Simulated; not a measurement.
## Ba2NF: the effect of functional

Ba2NF:

```xyz
4
Lattice="4.1082 0.0000 0.0000 0.0000 4.1082 0.0000 0.0000 0.0000 5.5988" Properties=species:S:1:pos:R:3 pbc="T T T"
Ba    2.0541    2.0541    2.7994
Ba    0.0000    0.0000    0.0000
F     2.0541    2.0541    0.0000
N     0.0000    0.0000    2.7994
```

The cell comes from a database or a generator and needn't be the stable form of this composition.

Alike in all runs:

* Program: an electronic-structure code
* Task: band structure
* Potentials or basis: built-in PAW
* k mesh: 5 × 5 × 4
* Occupations: fermi-dirac, width 0.05 eV
* Spin: no spin polarisation

One run gave: pressure -5.6 GPa. Which functional did it use?
A. revPBE
B. PBE
C. RPBE
D. r2SCAN
E. LDA

E.

| functional | cutoff | pressure (GPa) |
| --- | --- | --- |
| LDA | 420 eV (not typed: the program's choice for these potentials) | -5.6 |
| PBE | 420 eV (not typed: the program's choice for these potentials) | -1.0 |
| PBEsol | 420 eV (not typed: the program's choice for these potentials) | -3.6 |
| RPBE | 420 eV (not typed: the program's choice for these potentials) | 1.2 |
| revPBE | 420 eV (not typed: the program's choice for these potentials) | 0.7 |
| BLYP | 420 eV (not typed: the program's choice for these potentials) | 1.3 |
| r2SCAN | 500 eV (not typed: the program's choice for these potentials) | -2.0 |

Caveats: the PAW data sets come from PBE, with cores solved anew for the run's functional, which leaves a small shift of forces and pressure (some runs).

Wall time of the runs with 4 atoms in the input: PBEsol band structure, 4.3 s; LDA band structure, 4.3 s; revPBE band structure, 4.3 s; RPBE band structure, 4.3 s; PBE band structure, 6.2 s; BLYP band structure, 6.5 s; r2SCAN band structure, 9.6 s. They ran on 2 threads of Arm Neoverse V2. This isn't a like-for-like benchmark. The hosts were shared with other jobs. The program was a development build.
